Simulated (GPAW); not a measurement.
Wanted: an ASE script for a GPAW 26.7.0 run.

```
Task                : band structure
Functional          : r2SCAN
Potentials or basis : GPAW PAW data sets (gpaw-data 1.2.1)
Cutoff              : 800 eV
Basis               : pw
k mesh              : 4 × 4 × 4
Occupations         : fermi-dirac, width 0.05 eV
Spin                : no spin polarisation
Maxiter             : 150
Band path           : GPZQGFP1Q1LZ
Band points         : 80
```

The system is SiO2.

```
Si O
1.0
     3.97557    2.29530    2.61654
    -3.97557    2.29530    2.61654
     0.00000   -4.59060    2.61654
Si O
3 6
Direct
  0.28433 0.50000 0.71567
  0.50000 0.71567 0.28433
  0.71567 0.28433 0.50000
  0.33352 0.66648 0.00000
  0.66648 0.00000 0.33352
  0.00000 0.33352 0.66648
  0.69051 0.50000 0.30949
  0.50000 0.30949 0.69051
  0.30949 0.69051 0.50000
```

The cell comes from a database or a generator and needn't be the stable form of this composition.

The input as run:

run.py

```python
from ase import Atoms
from ase.dft.bandgap import bandgap
from ase.io import write
from ase.units import GPa
from gpaw import GPAW, PW

atoms = Atoms(['Si', 'Si', 'Si', 'O', 'O', 'O', 'O', 'O', 'O'],
              cell=[[3.9755720963, 2.29529762, 2.6165425814],
                    [-3.9755720963, 2.29529762, 2.6165425814],
                    [0.0, -4.59059524, 2.6165425814]],
              scaled_positions=[[0.28432908, 0.5, 0.71567092],
                                [0.5, 0.71567092, 0.28432908],
                                [0.71567092, 0.28432908, 0.5],
                                [0.333518335, 0.666481665, 0.0],
                                [0.666481665, 0.0, 0.333518335],
                                [0.0, 0.333518335, 0.666481665],
                                [0.69051177, 0.5, 0.30948823],
                                [0.5, 0.30948823, 0.69051177],
                                [0.30948823, 0.69051177, 0.5]],
              pbc=True)

calc = GPAW(mode=PW(800),
            xc='MGGA_X_R2SCAN+MGGA_C_R2SCAN',
            kpts={'size': (4, 4, 4), 'gamma': True},
            occupations={'name': 'fermi-dirac', 'width': 0.05},
            nbands=43,
            convergence={'density': 1e-05, 'energy': 1e-05},
            maxiter=150,
            txt='gpaw.txt')
atoms.calc = calc
energy = atoms.get_potential_energy()
forces = atoms.get_forces()
stress = atoms.get_stress()
calc.write('gs.gpw')
write('result.traj', atoms)
print(f'Energy: {energy:.6f} eV')
print('Forces (eV/A):')
print(forces.round(4))
print('Stress (GPa):', (stress / GPa).round(3))
print('Fermi level:', round(calc.get_fermi_level(), 4), 'eV')
print(f'Gap: {bandgap(calc)[0]:.4f} eV, direct: {bandgap(calc, direct=True)[0]:.4f} eV')

path = atoms.cell.bandpath('GPZQGFP1Q1LZ', npoints=80, eps=1e-4)
bs_calc = calc.fixed_density(kpts=path, symmetry='off', nbands=69,
                             convergence={'bands': 'CBM+6.0', 'eigenstates': 1e-6}, txt='bands.txt')
bs = bs_calc.band_structure()
bs.write('bs.json')
print(f'Gap on the path: {bandgap(bs_calc)[0]:.4f} eV')
```

Potentials or basis: GPAW PAW data sets (gpaw-data 1.2.1), pw.

The run is started by

```bash
$ OMP_NUM_THREADS=1 python run.py
```

Results of the run:

```
Pressure                : 2.7 GPa
Largest force           : 0.251 eV/Å
Band gap on the k mesh  : 6.43 eV, direct
Band gap along the path : 6.41 eV, indirect (least direct gap 6.43 eV)
```

Caveat: the PAW data sets were made with another functional, which shifts forces and pressure a little.

Wall time 16 min on 1 thread of Intel(R) Xeon(R) Platinum 8488C (Sapphire Rapids) (shared host), peak memory 1.2 GiB.
